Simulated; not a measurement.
# Sn (diamond type): how the settings move a single-point run

How sensitive is a single-point run of Sn (diamond type) to its settings? A reference run comes first, then two runs with altered input.

Method: reference: DFT, PBE, PAW with the program's default frozen-core files, scalar-relativistic.

**Experimental background.**

Gray tin (α-Sn): measured properties of the diamond-structure phase

In gray tin each atom is bound covalently to four tetrahedral neighbours in the diamond structure (Fd-3m), and reference works give a cubic lattice constant of 6.4892 Å at room temperature [4] and a density of 5.75 g/cm³ [7]. This open structure is the stable one only below the transition to metallic white tin at 286.2 K, so gray tin at room temperature is metastable.

The two phases lie close in energy. Forming gray tin from white tin at the transition has a compiled enthalpy of −2.25 kJ/mol [2]. That figure includes the thermal and zero-point energies of both phases, whose difference is not negligible beside so small a quantity, and it should not be equated with a static energy difference.

The lattice vibrations were measured on a bulk crystal at 90 K by inelastic neutron scattering, and the frequencies are quoted here from a compilation. The optical mode at Γ lies at 6.00 ± 0.06 THz [1]. At X the modes are TA 1.25 ± 0.06, LA/LO 4.67 ± 0.06 and TO 5.51 ± 0.08 THz; at L they are TA 1.00 ± 0.04, LA 4.15 ± 0.04, LO 4.89 ± 0.08 and TO 5.74 ± 0.12 THz [1]. The compiled molar heat capacity at constant pressure is 19.09 J/(mol K) at 100 K [1] and 25.656 J/(mol K) at the transition [2]. A compiled standard entropy of 44.8 J/(mol K) [8] is slightly above the usual value, near 44.

The bonding leaves no gap between filled and empty states: the compiled band gap at 300 K is 0.0 eV [6], as expected of a zero-gap semimetal. The light electron at Γ8 has a density-of-states mass of 0.0236 ± 0.0002 m₀ at 1.3 K [10]. Interband magnetoreflection gives hole masses of 0.195 m₀ at Γ8 and 0.058 m₀ at Γ7 [10]. Infrared reflectance at room temperature gives a high-frequency dielectric constant of 24 [9].

At higher energies, reflectance shows a valence-band splitting of 0.47 eV in the E1 peak [14]. The same compilation places the X4 to X1 transition at 3.5 eV at room temperature [14], but this is an old assignment of the E2 peak, and the number is safer as a peak position than as a level separation at X.

One value comes from a strained film. For 20 nm of α-Sn grown by molecular-beam epitaxy on InSb(100), under about 0.22 % in-plane compression, conversion electron Mössbauer spectroscopy at room temperature gives a ¹¹⁹Sn isomer shift of 2.13 ± 0.01 mm/s relative to SnO₂ [5]. The α-Sn peak dominates the spectra, with a small SnO₂ peak beside it [5].

Some values filed under gray tin belong to white tin and are no test of the diamond structure. Among them are the superconducting critical temperature of 3.722 ± 0.001 K [13], the resistivity of 11.4 × 10⁻⁶ Ω cm at 20 °C [11] and the sublimation enthalpy of 301.2 ± 1.7 kJ/mol at 298.15 K [3]. A linear expansion coefficient of 21.2 × 10⁻⁶ /K at room temperature [12] probably belongs there too, since gray tin expands far less.

Sources

[1] a printed reference work, on heat capacities and phonon frequencies of group IV semiconductors
[2] a printed reference work, on thermodynamic properties of polymorphic elements and minerals
[3] a printed reference work, on standard thermochemical values of elements and compounds
[4] a printed reference work, on crystal structure and properties of common semiconductors
[5] "Structural and electronic properties of the pure and stable elemental 3D topological Dirac semimetal $\alpha$-Sn" (2019, arXiv:1912.01470)
[6] a printed reference work, on band gaps and properties of common semiconductors
[7] a printed reference work, on properties of elemental and III-V semiconductors
[8] a printed reference work, on standard thermodynamic properties of inorganic and organic substances
[9] a printed reference work, on dielectric, optical and structural data of semiconductors
[10] a printed reference work, on effective masses and transport in group IV semiconductors
[11] a printed reference work, on electrical resistivities of metals, alloys and insulators
[12] a printed reference work, on dielectric and thermal expansion data for electronic materials
[13] a printed reference work, on critical temperatures and properties of superconducting elements
[14] a printed reference work, on interband reflectance and modulation spectroscopy of semiconductors

This is context; the session makes no direct comparison.

## 1. The starting structure

The structure is cubic, space group Fd-3m (No. 227). Conventional cell: a = 6.588 Å, b = 6.588 Å, c = 6.588 Å, α = 90.00°, β = 90.00°, γ = 90.00°. Sn (site symmetry -43m) has 4 Sn at 2.85 Å as nearest neighbours.

Coordinates:

```cif
data_structure
_symmetry_space_group_name_H-M 'P 1'
_symmetry_Int_Tables_number 1
_cell_length_a 4.6588
_cell_length_b 4.6588
_cell_length_c 4.6588
_cell_angle_alpha 60.000
_cell_angle_beta 60.000
_cell_angle_gamma 60.000
_cell_volume 71.50
loop_
_atom_site_label
_atom_site_type_symbol
_atom_site_fract_x
_atom_site_fract_y
_atom_site_fract_z
_atom_site_occupancy
Sn1 Sn 0.00000 0.00000 0.00000 1
Sn2 Sn 0.25000 0.25000 0.25000 1
```

## 2. Reference

Input file input.yaml:

```yaml
crystal:
  lattice:
    - [0.0, 3.2942374582, 3.2942374582]
    - [3.2942374582, 0.0, 3.2942374582]
    - [3.2942374582, 3.2942374582, 0.0]
  atoms:
    - { symbol: Sn, position: [0.0, 0.0, 0.0] }
    - { symbol: Sn, position: [0.25, 0.25, 0.25] }
kpoints:
  mp_grid: { grid: [9, 9, 9] }
scf:
  occupations: { method: fermi_dirac, width: 0.05 }
hamiltonian:
  xc: pbe
  pseudopotentials: { kind: paw }
output:
  forces: true
  stress: true
  eigenvalues: true
  efg: { contact_densities: true }
```

The run is started by

```console
$ dft run input.yaml --threads 1 --pin off --max-ram 2048MiB --backend cpu --events-out ev --progress --plain --runs-dir out
```

From the output:

```text
[...]
Basis set: ecut = 420 eV, 1411 PW (Γ), exchange–correlation on 64×64×64 points (8 copies of the dense FFT grid, shifted against one another)
[...]
k-points: 35 of 729
[...]
SCF iter   1: F=—  HF=-12048.414715 eV  |F-HF|=—  |Δ(HF+E_count)|=         —  Δρ=7.88e-4  dr2=7.75e-4  ethr=1.77e-3  ⟨swp⟩=6.0  Hψ=3351  notcnv=0
preconditioner: auto → none  [insulator: Δε(μ)=0.148 eV  Ē_g=19.976 eV  σ=0.050 eV  W_gap=0.53  n_scr=14 (ndim 8)  ℏωp=23.2 eV  f_vac=0.109  D(μ)=0.31/eV (n_scr^D=0)  ε∞_Penn≈2.4]
SCF iter   2: F=—  HF=-12048.413776 eV  |F-HF|=—  |Δ(HF+E_count)|=   9.38e-4  Δρ=4.23e-4  dr2=2.33e-4  ethr=2.77e-6  ⟨swp⟩=2.0  Hψ=1416  notcnv=0
[...]
SCF iter   5: F=—  HF=-12048.413951 eV  |F-HF|=—  |Δ(HF+E_count)|=   4.88e-6  Δρ=2.25e-5  dr2=2.48e-7  ethr=1.78e-8  ⟨swp⟩=2.0  Hψ=1121  notcnv=0
SCF iter   6: F=-12048.413951 eV  HF=-12048.413951 eV  |F-HF|=1.48e-8  |Δ(HF+E_count)|=   9.63e-8  Δρ=5.08e-6  dr2=1.32e-8  ethr=3.57e-10  ⟨swp⟩=5.9  Hψ=2984  notcnv=0
[...]
SCF converged after 6 iterations
Free energy (F): -12048.413951 eV
[...]
E sigma→0 (E₀):  -12048.412657 eV
[...]
Fermi energy:    7.216692 eV
[...]
  P = ⅓ Tr σ = 1.1760 GPa (11.760 kbar)
[...]
```

It took 3.6 s on 1 thread of Arm Neoverse V1, shared host; peak memory 0.36 GiB.

## 3. Variant: scf.algorithm direct_min, ecutwfc 250 eV

Edit input.yaml of step 2 so:

```diff
@@ -12,2 +12,3 @@
   occupations: { method: fermi_dirac, width: 0.05 }
+  algorithm: direct_min
 hamiltonian:
@@ -20 +21,7 @@
   efg: { contact_densities: true }
+  write_density: true
+  write_potential: true
+  elf: true
+  volumetric_format: npy
+basis:
+  ecutwfc: "250 eV"
```

The run is started by

```console
$ dft run input.yaml --threads 1 --pin off --max-ram 2048MiB --backend cpu --events-out ev --progress --plain --runs-dir out
```

What it wrote (excerpt; [...] marks lines left out):

```text
Warning: basis.ecutwfc = 250 eV is below the records' recommended 420 eV, and the density's cutoff is lower with it unless basis.ecutrho_ratio is high enough to keep the records' density cutoff: compare with a run at a higher cutoff
Sn: output.efg is read without spin–orbit coupling, which moves field gradients at and beside such atoms by some per cent and up to a factor of two; PAW files take it under magnetization.noncollinear and magnetization.spin_orbit
[...]
Pseudopotentials: kind: paw
Pseudopotential: Sn, paw, valence charge 14, recommended cutoff 420 eV (normal)
Functional definition: PBE
[...]
Crystal: 2 atoms, lattice volume = 71.498 Å³
Basis set: ecut = 250 eV, 645 PW (Γ), exchange–correlation on 50×50×50 points (8 copies of the dense FFT grid, shifted against one another)
Bands: 18, of which v1, the nominal top of the filled ones, is band 14 counted from 1 (13 counted from 0)
Symmetry: 48 space group operations
Space group: Fd-3m (ITA 227), of the structure as read, at distance tolerance 4.2e-5 Å
k-points: 35 of 729
[...]
SCF iter   1: F=—  HF=-12047.322336 eV  |F-HF|=—  |Δ(HF+E_count)|=         —  Δρ=9.20e-3  dr2=2.58e-2  ethr=1.77e-3  ⟨swp⟩=8.2  Hψ=2870  notcnv=0
[...]
SCF iter   6: F=-12047.305494 eV  HF=-12047.305494 eV  |F-HF|=4.52e-9  |Δ(HF+E_count)|=   1.14e-7  Δρ=2.99e-6  dr2=4.44e-9  ethr=6.68e-10  ⟨swp⟩=3.7  Hψ=1567  notcnv=0
[...]
SCF converged after 6 iterations
Stability not checked: this state was not tested for a lower state beside it, because a direct minimisation reached the state, and no test of it is asked (direct_minimisation; see scf.lower_state_search)
Free energy (F): -12047.305494 eV
[...]
E sigma→0 (E₀):  -12047.304085 eV
Entropy (-TS):   -0.002820 eV (-1.410 meV/atom)
Fermi energy:    7.235628 eV
[...]
--- Forces (eV/Å), atoms counted from 1 ---
  atom   1  Sn     0.00000000     0.00000000     0.00000000
  atom   2  Sn     0.00000000     0.00000000    -0.00000000
[...]
--- Stress (GPa, compression-positive) ---
        1.852869       0.000000       0.000000
       -0.000000       1.852869      -0.000000
       -0.000000       0.000000       1.852869
  P = ⅓ Tr σ = 1.8529 GPa (18.529 kbar)
--- PAW observables at the nuclei: V_zz in 10²¹ V/m², potentials from the cell's mean, atoms counted from 1 ---
  atom   1  Sn V_zz =    -0.000000   η = 0.0000   by run symmetry: forbidden
            electrostatic potential = -8169.366443 V   contact ρ = 1236378.480546 e/Å³
  atom   2  Sn V_zz =    -0.000000   η = 0.0000   by run symmetry: forbidden
            electrostatic potential = -8169.366443 V   contact ρ = 1236378.480546 e/Å³
--- Band table (eV; the first three rows and the last of 35) ---
  k-point 0: bands = ["-14.5358", "-14.5358", "-14.5358", "-14.4861", "-14.4861", "-14.2183", "-14.2183", "-14.1915", "-14.1915", "-14.1915", "-3.0524", "6.2952", "7.3859", "7.3859", "7.3859", "9.4452", "9.4452", "9.4452"]
[...]
```

Run time: 5.3 s. Hardware: 1 thread of Arm Neoverse V1, shared host; peak memory 0.34 GiB.

Changing the solver and cutoff moves the energy by +554.2 meV/atom, and the pressure goes from 1.2 to 1.9 GPa. The lower cutoff gives the higher energy: the smaller basis describes the state less well. The log warns that the cutoff is under what these potentials recommend, so the shift is basis error. The variant is not converged in its settings.

## 4. Changing settings: occupations.method tetrahedron_uncorrected, width left out

Edit input.yaml of step 2 so:

```diff
@@ -11,3 +11,3 @@
 scf:
-  occupations: { method: fermi_dirac, width: 0.05 }
+  occupations: { method: tetrahedron_uncorrected }
 hamiltonian:
@@ -20 +20,5 @@
   efg: { contact_densities: true }
+  write_density: true
+  write_potential: true
+  elf: true
+  volumetric_format: npy
```

The run is started by

```console
$ dft run input.yaml --threads 1 --pin off --max-ram 2048MiB --backend cpu --events-out ev --progress --plain --runs-dir out
```

What it wrote (excerpt; [...] marks lines left out):

```text
Sn: output.efg is read without spin–orbit coupling, which moves field gradients at and beside such atoms by some per cent and up to a factor of two; PAW files take it under magnetization.noncollinear and magnetization.spin_orbit
[...]
[... 3 set-up lines as earlier in the session ...]
[...]
Crystal: 2 atoms, lattice volume = 71.498 Å³
Basis set: ecut = 420 eV, 1411 PW (Γ), exchange–correlation on 64×64×64 points (8 copies of the dense FFT grid, shifted against one another)
Bands: 18, of which v1, the nominal top of the filled ones, is band 14 counted from 1 (13 counted from 0)
[... 2 set-up lines as earlier in the session ...]
k-points: 35 of 729
[...]
  atom   1  Sn     0.00000000     0.00000000     0.00000000
  atom   2  Sn     0.00000000     0.00000000     0.00000000
[...]
--- Stress (GPa, compression-positive) ---
        1.109008      -0.000000      -0.000000
        0.000000       1.109008      -0.000000
        0.000000       0.000000       1.109008
  P = ⅓ Tr σ = 1.1090 GPa (11.090 kbar)
--- PAW observables at the nuclei: V_zz in 10²¹ V/m², potentials from the cell's mean, atoms counted from 1 ---
  atom   1  Sn V_zz =    -0.000000   η = 0.0000   by run symmetry: forbidden
            electrostatic potential = -8170.363728 V   contact ρ = 1236374.447796 e/Å³
  atom   2  Sn V_zz =    -0.000000   η = 0.0000   by run symmetry: forbidden
            electrostatic potential = -8170.363728 V   contact ρ = 1236374.447796 e/Å³
--- Band table (eV; the first three rows and the last of 35) ---
  k-point 0: bands = ["-14.3322", "-14.3322", "-14.3322", "-14.2789", "-14.2789", "-14.0043", "-14.0043", "-14.0043", "-14.0004", "-14.0004", "-3.0396", "6.3235", "7.3545", "7.3545", "7.3545", "9.4215", "9.4215", "9.4215"]
[...]
```

Wall time 4.2 s (1 thread of Arm Neoverse V1, shared host); peak memory 0.36 GiB.

Changing the smearing moves the energy by +0.5 meV/atom (σ→0 values).

## 5. Comparison

```csv
run,ending,energy change,pressure (GPa),gap (eV),force (eV/Å),cycles,time
reference,converged,0,1.2,0.00,0.00,6,3.6 s
"1: scf.algorithm direct_min, ecutwfc 250 eV",converged,+554.2 meV/atom,1.9,0.00,0.00,6,5.3 s
"2: occupations.method tetrahedron_uncorrected, width left out",converged,+0.5 meV/atom (σ→0),1.1,0.00,0.00,7,4.2 s
```

Times don't compare one to one where runs were asked for different outputs or read a saved state (see the inputs); cycles may leave out searches for a lower state.

Residual by cycle in the longest SCF loop of each run; runs are numbered as in the table. The quantity is the density residual dr2, in eV.

```csv
cycle,reference,run 1,run 2
1,7.7e-4,0.0258,6.1e-4
2,2.3e-4,0.0157,5.1e-4
3,4.9e-5,1.9e-4,1.9e-4
4,5.0e-6,1.9e-7,3.3e-5
5,2.5e-7,3.6e-7,8.8e-6
6,1.3e-8,4.4e-9,1.1e-7
7,-,-,2.9e-9
```

**Reading.** Run 1 ran under the cutoff that the potentials recommend, as the log warns, so basis error is mixed into its values.
